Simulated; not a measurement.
# WSe2: the cell at several levels of theory

Aim: relax WSe2 in the 2H-MoS2 structure with PBE-D3(BJ), r2SCAN+rVV10 and PBE-D4 and see how far the functionals disagree on the cell.

Code: an electronic-structure code. PAW datasets, plane waves, zero pressure. Spin-unpolarised throughout; all numbers are computed.

**Experimental background.**

From “Random anion distribution in MSxSe2−x (M = Mo, W) crystals and nanosheets”, 2018, pmc:9078701, for a bulk crystal of WSe2: lattice constant a 3.282 ± 0.001 Å.

From “Intrinsic p-type W-based transition metal dichalcogenide by substitutional Ta-doping”, 2017, arxiv:1707.05197, for a bulk crystal of WSe2: lattice constant c 12.977 Å.

The runs below are set against these values where they give the same quantity.

## (1) The structure to begin with

This is the cell as the run starts from it, not yet at rest; its lengths are not the crystal's.

Space group P6_3/mmc (No. 194), hexagonal; conventional cell a = 3.809 Å, c = 13.378 Å, 28.01 Å³ an atom. Around W lie 6 Se at 2.88 Å; around Se lie 3 W at 2.88 Å.

Coordinates:

```cif
data_structure
_symmetry_space_group_name_H-M 'P6_3/mmc'
_symmetry_Int_Tables_number 194
_cell_length_a 3.8089
_cell_length_b 3.8089
_cell_length_c 13.3778
_cell_angle_alpha 90.000
_cell_angle_beta 90.000
_cell_angle_gamma 120.000
_cell_volume 168.08
loop_
_atom_site_label
_atom_site_type_symbol
_atom_site_symmetry_multiplicity
_atom_site_Wyckoff_symbol
_atom_site_fract_x
_atom_site_fract_y
_atom_site_fract_z
_atom_site_occupancy
W1 W 2 c 0.33333 0.66667 0.25000 1
Se1 Se 4 f 0.66667 0.33333 0.38899 1
```

## (2) PBE-D3(BJ): cell and atoms

input.yaml

```yaml
crystal:
  lattice:
    - [3.80886081, 0.0, 0.0]
    - [-1.904430405, 3.2985702209, 0.0]
    - [0.0, 0.0, 13.37777544]
  atoms:
    - { symbol: W, position: [0.3333333333, 0.6666666667, 0.25] }
    - { symbol: W, position: [0.6666666667, 0.3333333333, 0.75] }
    - { symbol: Se, position: [0.6666666667, 0.3333333333, 0.3889949972] }
    - { symbol: Se, position: [0.6666666667, 0.3333333333, 0.1110050028] }
    - { symbol: Se, position: [0.3333333333, 0.6666666667, 0.8889949972] }
    - { symbol: Se, position: [0.3333333333, 0.6666666667, 0.6110050028] }
kpoints:
  mp_grid: { grid: [12, 12, 2] }
hamiltonian:
  xc: pbe
  dispersion: d3bj
scf:
  occupations: { method: fermi_dirac, width: 0.02 }
relax:
  f_tol: 0.005
  cell: {}
```

Command:

```console
> dft run input.yaml --threads 4 --pin off --max-ram 7372MiB --backend cpu --events-out ev --progress --plain --runs-dir out
```

The log of the run:

```text
Warning: RAYON_NUM_THREADS=4 ignored (pool sized by the plan → 4); use --threads N
Engine: dft, aarch64-unknown-linux-gnu
Pseudopotentials: kind: paw
Pseudopotential: W, paw, valence charge 14, recommended cutoff 420 eV (normal), W.paw
Pseudopotential: Se, paw, valence charge 16, recommended cutoff 420 eV (normal), Se.paw
Functional definition: PBE
  parameter kappa = 0.804
  parameter beta = 0.06672455060314922
  exchange = pbe_x(kappa = kappa, mu = beta*pi^2/3)
  correlation = pbe_c(beta = beta)
Crystal: 6 atoms, lattice volume = 168.076 Å³
Basis set: ecut = 420 eV, 3273 PW (Γ), exchange–correlation on 54×54×180 points (8 copies of the dense FFT grid, shifted against one another)
Bands: 56, of which v1, the nominal top of the filled ones, is band 46 counted from 1 (45 counted from 0)
Symmetry: 24 space group operations
Space group: P63/mmc (ITA 194), of the structure as read, at distance tolerance 5.5e-5 Å
k-points: 38 of 288
Non-local potential: W, projectors of the file, l = 0: 3, l = 1: 2, l = 2: 2, l = 3: 1
Non-local potential: Se, projectors of the file, l = 0: 2, l = 1: 2, l = 2: 3, l = 3: 1
PAW form: soft (Blöchl's): semilocal exchange-correlation on the pseudo side does not see the compensation charge
PAW one-centre angular grid: W, 590 points (default); XC on 64 Gauss nodes
PAW one-centre angular grid: Se, 590 points (default); XC on 64 Gauss nodes
Initial density: superposition of atomic densities (neutral atoms: chi_scale 0, normalization atom), corrected by the library's trained network
Initial wavefunctions: pseudopotential atomic-orbital guess
Functional: x = pbe(κ = 0.804, μ = 0.2195149727645171), c = pbe(β = 0.06672455060314922)
SCF iter   1: F=—  HF=-42646.345136 eV  |F-HF|=—  |Δ(HF+E_count)|=         —  Δρ=5.20e-3  dr2=8.78e-2  ethr=1.77e-3  ⟨swp⟩=6.6  Hψ=7957  notcnv=0  defer=3
preconditioner: auto → Resta (q_TF=auto, 2.468 Å⁻¹)  ε∞=7.8  [insulator: Δε(μ)=0.687 eV  Ē_g=6.603 eV  σ=0.020 eV  W_gap=1.00  n_scr=52 (ndim 8)  ℏωp=17.2 eV  f_vac=0.051  D(μ)=0.00/eV (n_scr^D=0)  ε∞_Penn≈7.8]
SCF iter   2: F=—  HF=-42646.348778 eV  |F-HF|=—  |Δ(HF+E_count)|=   3.64e-3  Δρ=3.14e-3  dr2=2.18e-2  ethr=9.55e-5  ⟨swp⟩=2.0  Hψ=2833  notcnv=0  defer=72
SCF iter   3: F=—  HF=-42646.348929 eV  |F-HF|=—  |Δ(HF+E_count)|=   1.51e-4  Δρ=1.73e-3  dr2=3.64e-3  ethr=2.37e-5  ⟨swp⟩=2.0  Hψ=2545  notcnv=0  defer=72
SCF iter   4: F=—  HF=-42646.351606 eV  |F-HF|=—  |Δ(HF+E_count)|=   2.68e-3  Δρ=3.35e-4  dr2=2.27e-4  ethr=3.95e-6  ⟨swp⟩=2.0  Hψ=2952  notcnv=0  defer=72
SCF iter   5: F=—  HF=-42646.351716 eV  |F-HF|=—  |Δ(HF+E_count)|=   1.10e-4  Δρ=6.53e-5  dr2=1.07e-5  ethr=2.47e-7  ⟨swp⟩=2.0  Hψ=2608  notcnv=0  defer=72
SCF iter   6: F=—  HF=-42646.351655 eV  |F-HF|=—  |Δ(HF+E_count)|=   6.12e-5  Δρ=2.84e-5  dr2=1.99e-6  ethr=1.16e-8  ⟨swp⟩=2.0  Hψ=3715  notcnv=0  defer=72
SCF iter   7: F=—  HF=-42646.351655 eV  |F-HF|=—  |Δ(HF+E_count)|=   4.32e-7  Δρ=7.66e-6  dr2=1.70e-7  ethr=2.16e-9  ⟨swp⟩=2.0  Hψ=2640  notcnv=0  defer=72
SCF iter   8: F=-42646.351655 eV  HF=-42646.351655 eV  |F-HF|=1.16e-8  |Δ(HF+E_count)|=   8.27e-8  Δρ=1.43e-6  dr2=5.92e-9  ethr=1.09e-10  ⟨swp⟩=4.0  Hψ=6278  notcnv=0
SCF 1 converged in 8 iterations: F = -42646.351655 eV  dr2 = 5.92e-9
relax step   1: F+E_penalty+E_count = -42646.35165507 eV  Δ(F+E_penalty+E_count) = +0.000e0 eV  max|allowed force component| = 3.232e0 eV/Å  Δτ_max = 0.0000 Å  P = -23.850 GPa  Ω = 168.076 Å³  (8 SCF iters, dr2 threshold 1.00e-7 eV, accepted)
Crystal: 6 atoms, lattice volume = 145.799 Å³
Basis set: ecut = 420 eV, 2803 PW (Γ), exchange–correlation on 54×54×180 points (8 copies of the dense FFT grid, shifted against one another)
Initial density: handed on by an earlier stage of this run
Initial wavefunctions: those handed on with the density
iter 1 solved again at ethr=7.52e-4 eV; its pass at ethr=3.10e-3 eV (dr2=6.92e-1 eV) is discarded
SCF iter   1: F=—  HF=-42650.459665 eV  |F-HF|=—  |Δ(HF+E_count)|=         —  Δρ=1.47e-2  dr2=6.79e-1  ethr=7.52e-4  ⟨swp⟩=1.3  Hψ=9211  notcnv=0
preconditioner: auto → Resta (q_TF=auto, 2.527 Å⁻¹)  ε∞=6.5  [insulator: Δε(μ)=0.171 eV  Ē_g=7.842 eV  σ=0.020 eV  W_gap=0.96  n_scr=52 (ndim 8)  ℏωp=18.5 eV  f_vac=0.067  D(μ)=0.03/eV (n_scr^D=0)  ε∞_Penn≈6.5]
SCF iter   2: F=—  HF=-42650.369461 eV  |F-HF|=—  |Δ(HF+E_count)|=   9.02e-2  Δρ=6.58e-3  dr2=6.34e-2  ethr=7.38e-4  ⟨swp⟩=2.1  Hψ=2686  notcnv=0
SCF iter   3: F=—  HF=-42650.361087 eV  |F-HF|=—  |Δ(HF+E_count)|=   8.37e-3  Δρ=3.71e-3  dr2=2.50e-2  ethr=6.89e-5  ⟨swp⟩=2.3  Hψ=3060  notcnv=0  defer=73
SCF iter   4: F=—  HF=-42650.357929 eV  |F-HF|=—  |Δ(HF+E_count)|=   3.16e-3  Δρ=7.20e-4  dr2=1.13e-3  ethr=2.72e-5  ⟨swp⟩=2.0  Hψ=2895  notcnv=0  defer=75
SCF iter   5: F=—  HF=-42650.358014 eV  |F-HF|=—  |Δ(HF+E_count)|=   8.51e-5  Δρ=4.17e-4  dr2=2.49e-4  ethr=1.23e-6  ⟨swp⟩=2.0  Hψ=3665  notcnv=0  defer=75
SCF iter   6: F=—  HF=-42650.358268 eV  |F-HF|=—  |Δ(HF+E_count)|=   2.54e-4  Δρ=8.94e-5  dr2=1.69e-5  ethr=2.71e-7  ⟨swp⟩=2.0  Hψ=2697  notcnv=0  defer=75
SCF iter   7: F=—  HF=-42650.358302 eV  |F-HF|=—  |Δ(HF+E_count)|=   3.43e-5  Δρ=2.38e-5  dr2=1.36e-6  ethr=1.83e-8  ⟨swp⟩=2.0  Hψ=2736  notcnv=0  defer=75
SCF iter   8: F=-42650.358305 eV  HF=-42650.358305 eV  |F-HF|=3.12e-7  |Δ(HF+E_count)|=   3.31e-6  Δρ=7.53e-6  dr2=1.14e-7  ethr=6.52e-10  ⟨swp⟩=4.9  Hψ=6525  notcnv=0
SCF 2 converged in 8 iterations: F = -42650.358305 eV  dr2 = 1.14e-7
relax step   2: F+E_penalty+E_count = -42650.35830546 eV  Δ(F+E_penalty+E_count) = -4.007e0 eV  max|allowed force component| = 6.982e-1 eV/Å  Δτ_max = 0.1662 Å  P = -14.042 GPa  Ω = 145.799 Å³  energy of the carried Pulay correction = +1.945e-3 eV  (8 SCF iters, dr2 threshold 6.00e-7 eV, accepted)
Crystal: 6 atoms, lattice volume = 130.573 Å³
Basis set: ecut = 420 eV, 2539 PW (Γ), exchange–correlation on 54×54×180 points (8 copies of the dense FFT grid, shifted against one another)
iter 1 solved again at ethr=4.13e-4 eV; its pass at ethr=3.10e-3 eV (dr2=3.80e-1 eV) is discarded
SCF iter   1: F=—  HF=-42651.674769 eV  |F-HF|=—  |Δ(HF+E_count)|=         —  Δρ=8.02e-3  dr2=3.80e-1  ethr=4.13e-4  ⟨swp⟩=1.8  Hψ=9839  notcnv=0
preconditioner: auto → Resta (q_TF=auto, 2.574 Å⁻¹)  ε∞=6.1  [insulator: Δε(μ)=0.336 eV  Ē_g=8.610 eV  σ=0.020 eV  W_gap=1.00  n_scr=40 (ndim 8)  ℏωp=19.5 eV  f_vac=0.052  D(μ)=0.00/eV (n_scr^D=0)  ε∞_Penn≈6.1]
SCF iter   2: F=—  HF=-42651.622295 eV  |F-HF|=—  |Δ(HF+E_count)|=   5.25e-2  Δρ=3.43e-3  dr2=2.26e-2  ethr=4.13e-4  ⟨swp⟩=2.5  Hψ=2794  notcnv=0
SCF iter   3: F=—  HF=-42651.618188 eV  |F-HF|=—  |Δ(HF+E_count)|=   4.11e-3  Δρ=1.68e-3  dr2=9.95e-3  ethr=2.46e-5  ⟨swp⟩=2.1  Hψ=3110  notcnv=0  defer=10
SCF iter   4: F=—  HF=-42651.616808 eV  |F-HF|=—  |Δ(HF+E_count)|=   1.38e-3  Δρ=5.30e-4  dr2=6.06e-4  ethr=1.08e-5  ⟨swp⟩=2.0  Hψ=2981  notcnv=0  defer=10
SCF iter   5: F=—  HF=-42651.616830 eV  |F-HF|=—  |Δ(HF+E_count)|=   2.15e-5  Δρ=2.65e-4  dr2=1.13e-4  ethr=6.59e-7  ⟨swp⟩=2.0  Hψ=3769  notcnv=0  defer=10
SCF iter   6: F=—  HF=-42651.616938 eV  |F-HF|=—  |Δ(HF+E_count)|=   1.08e-4  Δρ=5.77e-5  dr2=5.42e-6  ethr=1.22e-7  ⟨swp⟩=2.0  Hψ=2801  notcnv=0  defer=10
SCF iter   7: F=-42651.616953 eV  HF=-42651.616952 eV  |F-HF|=9.76e-7  |Δ(HF+E_count)|=   1.37e-5  Δρ=1.55e-5  dr2=3.71e-7  ethr=6.52e-10  ⟨swp⟩=5.0  Hψ=7962  notcnv=0
SCF 3 converged in 7 iterations: F = -42651.616953 eV  dr2 = 3.71e-7
relax step   3: F+E_penalty+E_count = -42651.61695292 eV  Δ(F+E_penalty+E_count) = -1.259e0 eV  max|allowed force component| = 4.294e-1 eV/Å  Δτ_max = 0.0080 Å  P = -4.798 GPa  Ω = 130.573 Å³  energy of the carried Pulay correction = +3.443e-3 eV  (7 SCF iters, dr2 threshold 6.00e-7 eV, accepted)
[... 12 lines left out ...]
relax step   4: F+E_penalty+E_count = -42651.99795071 eV  Δ(F+E_penalty+E_count) = -3.810e-1 eV  max|allowed force component| = 1.989e-1 eV/Å  Δτ_max = 0.1019 Å  P = +0.598 GPa  Ω = 116.812 Å³  energy of the carried Pulay correction = +4.934e-3 eV  (7 SCF iters, dr2 threshold 6.00e-7 eV, accepted)
[... 12 lines left out ...]
relax step   5: F+E_penalty+E_count = -42652.01502492 eV  Δ(F+E_penalty+E_count) = -1.707e-2 eV  max|allowed force component| = 2.223e-2 eV/Å  Δτ_max = 0.0327 Å  P = -0.126 GPa  Ω = 119.670 Å³  energy of the carried Pulay correction = +4.613e-3 eV  (7 SCF iters, dr2 threshold 6.00e-7 eV, accepted)
[... 10 lines left out ...]
relax step   6: F+E_penalty+E_count = -42652.01552644 eV  Δ(F+E_penalty+E_count) = -5.015e-4 eV  max|allowed force component| = 3.903e-3 eV/Å  Δτ_max = 0.0090 Å  P = -0.025 GPa  Ω = 119.016 Å³  energy of the carried Pulay correction = +4.686e-3 eV  (6 SCF iters, dr2 threshold 6.71e-8 eV, accepted)
[... 10 lines left out ...]
relax step   7: F+E_penalty+E_count = -42652.01555841 eV  Δ(F+E_penalty+E_count) = -3.197e-5 eV  max|allowed force component| = 6.751e-4 eV/Å  Δτ_max = 0.0019 Å  P = +0.017 GPa  Ω = 119.087 Å³  energy of the carried Pulay correction = +4.678e-3 eV  (6 SCF iters, dr2 threshold 8.51e-9 eV, accepted)
Basis set: ecut = 420 eV, 2347 PW (Γ), exchange–correlation on 48×48×180 points (8 copies of the dense FFT grid, shifted against one another)
Initial wavefunctions: pseudopotential atomic-orbital guess (no wavefunctions were taken with the density)
iter 1 solved again at ethr=5.77e-8 eV; its pass at ethr=3.10e-3 eV (dr2=5.31e-5 eV) is discarded
SCF iter   1: F=—  HF=-42652.011432 eV  |F-HF|=—  |Δ(HF+E_count)|=         —  Δρ=3.03e-4  dr2=1.41e-5  ethr=5.77e-8  ⟨swp⟩=3.5  Hψ=13203  notcnv=0
preconditioner: auto → Resta (q_TF=auto, 2.613 Å⁻¹)  ε∞=6.1  [insulator: Δε(μ)=0.896 eV  Ē_g=9.010 eV  σ=0.020 eV  W_gap=1.00  n_scr=40 (ndim 8)  ℏωp=20.4 eV  f_vac=0.030  D(μ)=0.00/eV (n_scr^D=0)  ε∞_Penn≈6.1]
SCF iter   2: F=—  HF=-42652.011458 eV  |F-HF|=—  |Δ(HF+E_count)|=   2.60e-5  Δρ=1.60e-4  dr2=4.40e-6  ethr=1.54e-8  ⟨swp⟩=2.1  Hψ=3026  notcnv=0
SCF iter   3: F=—  HF=-42652.011461 eV  |F-HF|=—  |Δ(HF+E_count)|=   3.58e-6  Δρ=3.78e-5  dr2=5.51e-7  ethr=4.78e-9  ⟨swp⟩=2.0  Hψ=3848  notcnv=0
SCF iter   4: F=—  HF=-42652.011461 eV  |F-HF|=—  |Δ(HF+E_count)|=   9.05e-8  Δρ=7.95e-6  dr2=4.02e-8  ethr=5.99e-10  ⟨swp⟩=3.0  Hψ=3850  notcnv=0
SCF iter   5: F=—  HF=-42652.011461 eV  |F-HF|=—  |Δ(HF+E_count)|=   4.29e-9  Δρ=2.24e-6  dr2=2.43e-9  ethr=4.37e-11  ⟨swp⟩=2.1  Hψ=2524  notcnv=0
SCF iter   6: F=—  HF=-42652.011461 eV  |F-HF|=—  |Δ(HF+E_count)|=  2.26e-10  Δρ=2.29e-7  dr2=1.04e-10  ethr=2.64e-12  ⟨swp⟩=2.9  Hψ=4090  notcnv=0
SCF iter   7: F=-42652.011461 eV  HF=-42652.011461 eV  |F-HF|=2.91e-11  |Δ(HF+E_count)|=    0.00e0  Δρ=5.15e-8  dr2=6.08e-12  ethr=1.00e-12  ⟨swp⟩=4.0  Hψ=6477  notcnv=0
SCF 8 converged in 7 iterations: F = -42652.011461 eV  dr2 = 6.08e-12
relax step   8: F+E_penalty+E_count = -42652.01146137 eV  Δ(F+E_penalty+E_count) = +4.097e-3 eV  max|allowed force component| = 1.497e-3 eV/Å  Δτ_max = 0.0000 Å  P = +0.015 GPa  Ω = 119.087 Å³  stress off target by 2.26e-2 GPa  SCF on the basis re-selected at this cell (its energy is not comparable with the rows above)  (7 SCF iters)
basis re-selected at this cell: Δ(F+E_penalty+E_count) = +4.097e-3 eV, ΔP = -0.003 GPa vs the last step (what re-selecting the basis moved, of the pressure what is left beyond the Pulay correction that the steps carried, after the strain that the cell walked since its last selection, with what the two solves' SCF thresholds leave and, on support functions, any second-order correction that the steps lacked; it is no measure of the basis error at this ecutwfc). The dense FFT grid was sized anew with the basis: this SCF ran on 24×24×90 points, the steps before it on 27×27×90, so part of this shift can come from that change (see relax.cell in the input reference). This SCF's stress stands 2.26e-2 GPa from its target on what of the cell is left free (relax.cell.stress_tol is 5.00e-2 GPa) and its largest allowed force component is 1.50e-3 eV/Å (relax.f_tol is 5.00e-3 eV/Å): within both
SCF converged after 7 iterations
Free energy (F): -42652.011461 eV
Harris-Foulkes:  -42652.011461 eV  (|F-HF|=2.91e-11)
Internal energy: -42652.011461 eV  (E = F + TS)
E sigma→0 (E₀):  -42652.011461 eV
Fermi energy:    13.776964 eV
--- Per-component energies (eV) ---
  E_band       = -1649.133850
  E_kinetic    = 1379.930633
  E_local      = -11081.302990  (includes V_loc(G=0)·N_el)
  E_nonlocal   = -2379.684530
  E_hartree    = 5341.027736
  E_xc         = -953.519311
  E_vxc        = -874.218152  (∫ρ·V_xc dr)
  E_paw        = -24771.118194  (= ΣΔE_a)
  E_vpaw       = 624.088159  (= ΣTr[D̂ρ^β])
  E_aug_tail   = -0.002511  (compensation charges beyond the density's cutoff)
  E_ewald      = -10184.488855
  E_disp       = -2.853439  (pairwise vdW)
  E_smearing   = -0.000000  (= −TS)
  E_closure    = 0.000000  (closes the sum)
  Σ components = -42652.011461   (vs F -42652.011461, Δ=0.00e0)
--- Forces (eV/Å), atoms counted from 1 ---
  atom   1  W     -0.00000000     0.00000000    -0.00000000
  atom   2  W     -0.00000000    -0.00000000     0.00000000
  atom   3  Se    -0.00000000    -0.00000000     0.00149653
  atom   4  Se     0.00000000    -0.00000000    -0.00149653
  atom   5  Se     0.00000000     0.00000000     0.00149653
  atom   6  Se     0.00000000     0.00000000    -0.00149653
  max |Σ_I F_I| component: 1.27e-17 eV/Å
--- Stress (GPa, compression-positive) ---
        0.022587      -0.000000      -0.000000
        0.000000       0.022587       0.000000
       -0.000000       0.000000      -0.001336
  P = ⅓ Tr σ = 0.0146 GPa (0.146 kbar)
--- Relaxed structure (7 steps of the walk, 7 accepted, 1 SCFs on fresh bases) ---
  F+E_penalty+E_count = -42652.01146137 eV   max|allowed force component| = 1.497e-3 eV/Å   (the final SCF, on the basis selected at the relaxed cell)
  cell:  # Å, volume = 119.0871 Å³
    - [3.278736221749035, -2.481232422863646e-33, 1.2898009557443316e-17]
    - [-1.6393681108745175, 2.8394688603428726, -6.449004778721659e-18]
    - [4.5301386448792234e-17, -1.8674520783915223e-33, 12.79148832273679]
  atoms:
    - { symbol: W, position: [0.3333333333333333, 0.6666666666666666, 0.25] }
    - { symbol: W, position: [0.6666666666666666, 0.3333333333333333, 0.75] }
    - { symbol: Se, position: [0.6666666666666666, 0.3333333333333333, 0.3816771373864193] }
    - { symbol: Se, position: [0.6666666666666666, 0.3333333333333333, 0.11832286261358073] }
    - { symbol: Se, position: [0.3333333333333333, 0.6666666666666666, 0.8816771373864192] }
    - { symbol: Se, position: [0.3333333333333333, 0.6666666666666666, 0.6183228626135807] }
```

Run time: 27 s. Hardware: 4 threads of Arm Neoverse V2, shared host; peak memory 0.7 GiB.

Step by step:

```csv
step,energy change (meV/atom),largest force (eV/Å),pressure (GPa),volume (Å³/atom)
1,0.0,3.2320,-23.85,28.013
2,-667.8,0.6982,-14.04,24.300
3,-877.5,0.4294,-4.80,21.762
4,-941.0,0.1989,0.60,19.469
5,-943.9,0.0222,-0.13,19.945
6,-944.0,0.0039,-0.02,19.836
7,-944.0,0.0007,0.02,19.848
8,-943.3,0.0015,0.01,19.848
```

Step 8 solves the same cell on a plane-wave basis chosen anew, so the energy can jump there without a move.

The table lists every geometry solved, with passes on a fresh basis, whose energies don't compare exactly with the rows above.

|  | before | after | change |
| --- | --- | --- | --- |
| a (Å) | 3.809 | 3.279 | -13.92 % |
| c (Å) | 13.378 | 12.791 | -4.38 % |
| volume (Å³/atom) | 28.013 | 19.848 | -29.15 % |
| shortest distance (Å) | 2.880 | 2.534 | -12.01 % |
| space group | P6_3/mmc | P6_3/mmc | same |

(Part 1 of 2 ends here.)
